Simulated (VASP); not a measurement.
# TiS (P-6m2) in VASP: single point with PBEsol

Aim: the single point of TiS with PBEsol.

All numbers are computed with VASP 6.6.1; they aren't measurements. Logs are shortened: lines on timing, memory, paths and dates and some standing lists are left out, and cuts for length are marked.

## Step 1: The undisturbed crystal

It takes space group P-6m2 (No. 187, hexagonal). Conventional cell: a = 3.268 Å, b = 3.268 Å, c = 3.220 Å, α = 90.00°, β = 90.00°, γ = 120.00°. Ti (site symmetry -6m2) has 6 S at 2.48 Å as nearest neighbours. S (site symmetry -6m2) has 6 Ti at 2.48 Å as nearest neighbours.

The cell comes from a database or a generator and needn't be the stable form of this composition.

## Step 2: Single point, PBEsol (relaxed again under DFT PBEsol, scalar-relativistic, plane waves, PAW)

File INCAR:

```
  PREC = Accurate
  ENCUT = 520
  EDIFF = 1E-6
  ISMEAR = 0
  SIGMA = 0.1
  LREAL = F
  LASPH = T
  NELM = 100
  ALGO = Fast
  ISIF = 2
  LWAVE = F
  LCHARG = F
  GGA = PS
  NBANDS = 16
```

File KPOINTS:

```
regular mesh
0
Gamma
  15 15 14
```

File POSCAR:

```
TiS
1.0
    3.2204989506      0.0000000000      0.0000000000
   -1.6102494753      2.7890339041      0.0000000000
    0.0000000000      0.0000000000      3.1854792633
Ti S
1 1
Direct
    0.6666666667      0.3333333333      0.0000000000
    0.0000000000      0.0000000000      0.5000000000
```

Potentials or basis: VASP PAW PBE potentials, release 64 (Ti_sv, S).

Command:

```console
$ cat potpaw_PBE.64/Ti_sv/POTCAR potpaw_PBE.64/S/POTCAR > POTCAR
$ mpirun -np 1 vasp_std > vasp.out
```

OUTCAR:

```text
PREC = Accurate
   ENCUT = 520
   EDIFF = 1E-6
   ISMEAR = 0
   LREAL = F
   LASPH = T
   NELM = 100
   ISIF = 2
   GGA = PS

 ion  position               nearest neighbor table
   1  0.667  0.333  0.000-   2 2.45   2 2.45   2 2.45   2 2.45   2 2.45   2 2.45
   2  0.000  0.000  0.500-   1 2.45   1 2.45   1 2.45   1 2.45   1 2.45   1 2.45

  LATTYP: Found a hexagonal cell.
 ALAT       =     3.2204989506
 C/A-ratio  =     0.9891260057

  Lattice vectors:

 A1 = (   3.2204989506,   0.0000000000,   0.0000000000)
 A2 = (  -1.6102494753,   2.7890339041,   0.0000000000)
 A3 = (   0.0000000000,   0.0000000000,   3.1854792633)

Analysis of symmetry for initial positions (statically):
=====================================================================
 Subroutine PRICEL returns:
 Original cell was already a primitive cell.

 Routine SETGRP: Setting up the symmetry group for a
 hexagonal supercell.

 Subroutine GETGRP returns: Found 12 space group operations
 (whereof 12 operations were pure point group operations)
 out of a pool of 24 trial point group operations.

The static configuration has the point symmetry D_3h.

Analysis of symmetry for dynamics (positions and initial velocities):
=====================================================================
 Subroutine PRICEL returns:
 Original cell was already a primitive cell.

 Routine SETGRP: Setting up the symmetry group for a
 hexagonal supercell.

 Subroutine GETGRP returns: Found 12 space group operations
 (whereof 12 operations were pure point group operations)
 out of a pool of 24 trial point group operations.

The dynamic configuration has the point symmetry D_3h.

 Subroutine INISYM returns: Found 12 space group operations
 (whereof 12 operations are pure point group operations),
 and found     1 'primitive' translations

----------------------------------------------------------------------------------------

                                     Primitive cell

  volume of cell :      28.6122

  direct lattice vectors                    reciprocal lattice vectors
     3.220498951  0.000000000  0.000000000     0.310510891  0.179273547  0.000000000
    -1.610249475  2.789033904  0.000000000     0.000000000  0.358547094  0.000000000
     0.000000000  0.000000000  3.185479263     0.000000000  0.000000000  0.313924505

  length of vectors
     3.220498951  3.220498951  3.185479263     0.358547094  0.358547094  0.313924505

  position of ions in fractional coordinates (direct lattice)
     0.666666667  0.333333333  0.000000000
     0.000000000  0.000000000  0.500000000

  ion indices of the primitive-cell ions
   primitive index   ion index
                 1           1
                 2           2

----------------------------------------------------------------------------------------

 KPOINTS: regular mesh

Automatic generation of k-mesh.
 Grid dimensions read from file:
 generate k-points for:   15   15   14

 Generating k-lattice:

  Cartesian coordinates                     Fractional coordinates (reciprocal lattice)
     0.020700726  0.011951570  0.000000000     0.066666667  0.000000000  0.000000000
     0.000000000  0.023903140  0.000000000     0.000000000  0.066666667  0.000000000
     0.000000000  0.000000000  0.022423179     0.000000000  0.000000000  0.071428571

  Length of vectors
     0.023903140  0.023903140  0.022423179

  Shift w.r.t. Gamma in fractional coordinates (k-lattice)
     0.000000000  0.000000000  0.000000000

 Subroutine IBZKPT returns following result:
 ===========================================

 Found    216 irreducible k-points:

 Following reciprocal coordinates:
            Coordinates               Weight
  0.000000  0.000000  0.000000      1.000000
  0.066667  0.000000  0.000000      6.000000
  0.133333  0.000000  0.000000      6.000000
  0.200000  0.000000  0.000000      6.000000
  0.266667  0.000000  0.000000      6.000000
  0.333333  0.000000  0.000000      6.000000
[... 16 lines left out ...]
  0.333333  0.200000  0.000000     12.000000
  0.400000  0.200000  0.000000      6.000000
 [... further k-points ...]
   k-points           NKPTS =    216   k-points in BZ     NKDIM =    216   number of bands    NBANDS=     16
   number of dos      NEDOS =    301   number of ions     NIONS =      2
   total plane-waves  NPLWV =  13824
   dimension x,y,z NGX =    24 NGY =   24 NGZ =   24
   dimension x,y,z NGXF=    48 NGYF=   48 NGZF=   48
   ions per type =               1   1
   NGX,Y,Z   is equivalent  to a cutoff of  12.39, 12.39, 12.53 a.u.
   NGXF,Y,Z  is equivalent  to a cutoff of  24.78, 24.78, 25.05 a.u.
 SYSTEM =  unknown system
   PREC   = accura    normal or accurate (medium, high low for compatibility)
   ISTART =      0    job   : 0-new  1-cont  2-samecut
   ICHARG =      2    charge: 1-file 2-atom 10-const
   ISPIN  =      1    spin polarized calculation?
   LNONCOLLINEAR =      F non collinear calculations
   LSORBIT =      F    spin-orbit coupling
   LASPH  =      T    aspherical Exc in radial PAW
   ENCUT  =  520.0 eV  38.22 Ry    6.18 a.u.   5.99  5.99  5.92*2*pi/ulx,y,z
   NELM   =    100;   NELMIN=  2; NELMDL= -5     # of ELM steps
   EDIFF  = 0.1E-05   stopping-criterion for ELM
[... 8 lines left out ...]
   TEBEG  =    0.0;   TEEND  =   0.0 temperature during run
   PSTRESS=    0.0 pullay stress
   NELECT =      18.0000    total number of electrons
   NUPDOWN=      -1.0000    fix difference up-down
   EMIN   =  10.00;   EMAX   =-10.00  energy-range for DOS
   EFERMI =   0.00;   METHOD = LEGACY
   ISMEAR =     0;   SIGMA  =   0.10  broadening in eV -4-tet -1-fermi 0-gaus
   EFERMI_NEDOS =   21; number of points for ismear=-14 and -15
   IALGO  =     68    algorithm
   IMIX   =      4    mixing-type and parameters
     AMIX     =   0.40;   BMIX     =  1.00
     AMIX_MAG =   1.60;   BMIX_MAG =  1.00
  volume/ion in A,a.u.               =      14.31        96.54
  Fermi-wavevector in a.u.,A,eV,Ry     =   1.402755  2.650822 26.772469  1.967721
  Thomas-Fermi vector in A             =   2.525485
   LORBIT       =      0    0 simple, 1 ext, 2 COOP (PROOUT), +10 PAW based schemes
   GGA     = PS    functional components
   LHFCALC =     F    Hartree Fock is set to
   AEXX    =    0.0000 exact exchange contribution
   IVDW    =     0    specifies the selected vdW correction
   LEPSILON=     F    determine dielectric tensor
   LRPA    =     F    only Hartree local field effects (RPA)
 non-spin polarized calculation
 RMM-DIIS sequential band-by-band and
 Gauss-broadening in eV      SIGMA  =   0.10
  energy-cutoff  :      520.00
  volume of cell :       28.61
 maximum number of plane-waves:       804
 NGX is ok and might be reduce to    24
   NGX = 11   NGY = 11   NGZ = 11

 number of electron      17.9999993 magnetization

 Free energy of the ion-electron system (eV)
  ---------------------------------------------------
  ext. energy  EPLUGINS =         0.00000000
  ---------------------------------------------------
  free energy    TOTEN  =       -15.98459917 eV

  energy without entropy =      -15.98317675  energy(sigma->0) =      -15.98388796

 E-fermi :  10.1972     XC(G=0): -12.0745

 val. band max:       10.1945156834   @ k =   0.0667   0.0000   0.3571
 cond. band min:      10.1978665218   @ k =   0.0667   0.0000   0.4286
 fundamental gap:      0.0033508383
 Fermi energy:        10.1972120282

 k-point     1 :       0.0000    0.0000    0.0000
  band No.  band energies     occupation
      1     -46.7000      2.00000
      2     -23.1305      2.00000
      3     -22.9402      2.00000
      4     -22.9402      2.00000
      5      -5.7229      2.00000
      6       7.0546      2.00000
[... 8 lines left out ...]
     15      18.2603      0.00000
     16      18.8091      0.00000

 k-point     2 :       0.0667    0.0000    0.0000
  band No.  band energies     occupation
      1     -46.6988      2.00000
      2     -23.1290      2.00000
      3     -22.9512      2.00000
      4     -22.9426      2.00000
      5      -5.6602      2.00000
      6       6.7498      2.00000
[... 8 lines left out ...]
     15      18.0093      0.00000
     16      19.0316      0.00000

 k-point     3 :       0.1333    0.0000    0.0000
  band No.  band energies     occupation
      1     -46.6955      2.00000
      2     -23.1248      2.00000
      3     -22.9820      2.00000
      4     -22.9494      2.00000
      5      -5.4775      2.00000
      6       6.0590      2.00000
[... 8 lines left out ...]
     15      17.8063      0.00000
     16      19.6558      0.00000

 k-point     4 :       0.2000    0.0000    0.0000
  band No.  band energies     occupation
      1     -46.6906      2.00000
      2     -23.1185      2.00000
      3     -23.0271      2.00000
      4     -22.9593      2.00000
      5      -5.1911      2.00000
      6       5.2114      2.00000
[... 8 lines left out ...]
     15      18.0397      0.00000
     16      19.8299      0.00000

 k-point     5 :       0.2667    0.0000    0.0000
  band No.  band energies     occupation
      1     -46.6850      2.00000
      2     -23.1113      2.00000
      3     -23.0784      2.00000
      4     -22.9707      2.00000
      5      -4.8305      2.00000
      6       4.3410      2.00000
[... 8 lines left out ...]
     15      18.5668      0.00000
     16      20.1697      0.00000

 k-point     6 :       0.3333    0.0000    0.0000
  band No.  band energies     occupation
      1     -46.6796      2.00000
      2     -23.1269      2.00000
      3     -23.1044      2.00000
      4     -22.9815      2.00000
      5      -4.4430      2.00000
      6       3.5466      2.00000
[... 8 lines left out ...]
     15      18.6482      0.00000
     16      20.9333      0.00000

 k-point     7 :       0.4000    0.0000    0.0000
  band No.  band energies     occupation
      1     -46.6754      2.00000
      2     -23.1645      2.00000
      3     -23.0990      2.00000
      4     -22.9900      2.00000
      5      -4.0993      2.00000
      6       2.9230      2.00000
[... 8 lines left out ...]
     15      18.3769      0.00000
     16      20.5395      0.00000

 k-point     8 :       0.4667    0.0000    0.0000
  band No.  band energies     occupation
      1     -46.6731      2.00000
      2     -23.1850      2.00000
      3     -23.0960      2.00000
      4     -22.9946      2.00000
      5      -3.8903      2.00000
      6       2.5718      2.00000
[... 8 lines left out ...]
     15      18.1325      0.00000
     16      20.4305      0.00000

 k-point     9 :       0.0667    0.0667    0.0000
  band No.  band energies     occupation
      1     -46.6966      2.00000
      2     -23.1261      2.00000
      3     -22.9717      2.00000
      4     -22.9475      2.00000
      5      -5.5375      2.00000
      6       6.2765      2.00000
[... 8 lines left out ...]
     15      17.8022      0.00000
     16      19.4720      0.00000
[... 172 lines left out ...]
 k-point    19 :       0.3333    0.1333    0.0000
  band No.  band energies     occupation
      1     -46.6741      2.00000
      2     -23.1560      2.00000
      3     -23.0973      2.00000
      4     -23.0132      2.00000
      5      -4.0028      2.00000
      6       3.0679      2.00000
[... 8 lines left out ...]
     15      18.8756      0.00000
     16      20.5591      0.00000

 k-point    20 :       0.4000    0.1333    0.0000
  band No.  band energies     occupation
      1     -46.6720      2.00000
      2     -23.1724      2.00000
      3     -23.0946      2.00000
      4     -23.0199      2.00000
      5      -3.8105      2.00000
      6       2.7744      2.00000
[... 8 lines left out ...]
     15      18.7738      0.00000
     16      20.4837      0.00000

 k-point    21 :       0.2000    0.2000    0.0000
  band No.  band energies     occupation
      1     -46.6783      2.00000
      2     -23.1166      2.00000
      3     -23.1027      2.00000
      4     -23.0066      2.00000
      5      -4.3547      2.00000
      6       3.7560      2.00000
[... 8 lines left out ...]
     15      18.8092      0.00000
     16      20.3180      0.00000

 k-point    22 :       0.2667    0.2000    0.0000
  band No.  band energies     occupation
      1     -46.6744      2.00000
      2     -23.1397      2.00000
      3     -23.0976      2.00000
      4     -23.0272      2.00000
      5      -4.0345      2.00000
      6       3.3612      2.00000
[... 8 lines left out ...]
     15      19.2693      0.00000
     16      20.6267      0.00000

 k-point    23 :       0.3333    0.2000    0.0000
  band No.  band energies     occupation
      1     -46.6717      2.00000
      2     -23.1543      2.00000
      3     -23.0942      2.00000
      4     -23.0422      2.00000
      5      -3.7962      2.00000
      6       3.0874      2.00000
[... 8 lines left out ...]
     15      19.4534      0.00000
     16      20.5598      0.00000

 k-point    24 :       0.4000    0.2000    0.0000
  band No.  band energies     occupation
      1     -46.6707      2.00000
      2     -23.1592      2.00000
      3     -23.0929      2.00000
      4     -23.0477      2.00000
      5      -3.7068      2.00000
      6       2.9876      2.00000
[... 8 lines left out ...]
     15      19.4892      0.00000
     16      20.5538      0.00000

 [... further k-points ...]
[... 5 lines left out ...]
  --------------------------------------------------------------------------------------
  -------------------------------------------------------------------------------------
  Total        0.0197963      0.0197963      0.0447114      0.0000000      0.0000000      0.0000000
  in kB        1.1085185      1.1085185      2.5036720      0.0000000      0.0000000      0.0000000
  external PRESSURE =       1.5735696 kB  Pullay stress =       0.0000000 kB

 VOLUME and BASIS-vectors are now :
 -----------------------------------------------------------------------------
  energy-cutoff  :      520.00
  volume of cell :       28.61
      direct lattice vectors                 reciprocal lattice vectors
     3.220498951  0.000000000  0.000000000     0.310510891  0.179273547  0.000000000
    -1.610249475  2.789033904  0.000000000     0.000000000  0.358547094  0.000000000
     0.000000000  0.000000000  3.185479263     0.000000000  0.000000000  0.313924505

 POSITION                                       TOTAL-FORCE (eV/Angst)
 -----------------------------------------------------------------------------------
      1.61025      0.92968      0.00000         0.000000      0.000000      0.000000
      0.00000      0.00000      1.59274        -0.000000      0.000000      0.000000
 -----------------------------------------------------------------------------------
    total drift:                               -0.000000      0.000000      0.000000

  FREE ENERGIE OF THE ION-ELECTRON SYSTEM (eV)
  ---------------------------------------------------
  free  energy   TOTEN  =       -15.9845991700 eV

  energy  without entropy=      -15.9831767488  energy(sigma->0) =      -15.98388796
```

Wall time 1.8 min (1 thread of Intel Xeon Platinum 8259CL at 2.50GHz (Skylake/Cascade Lake), shared host); peak memory 0.21 GiB.

What came out:

```yaml
Free_energy: -15.9846 eV
Pressure: 0.2 GPa
Band_gap_on_the_k_mesh: none (metal or under the smearing width)
```

Caveat: the PAW data sets were made with another functional, which shifts forces and pressure a little.
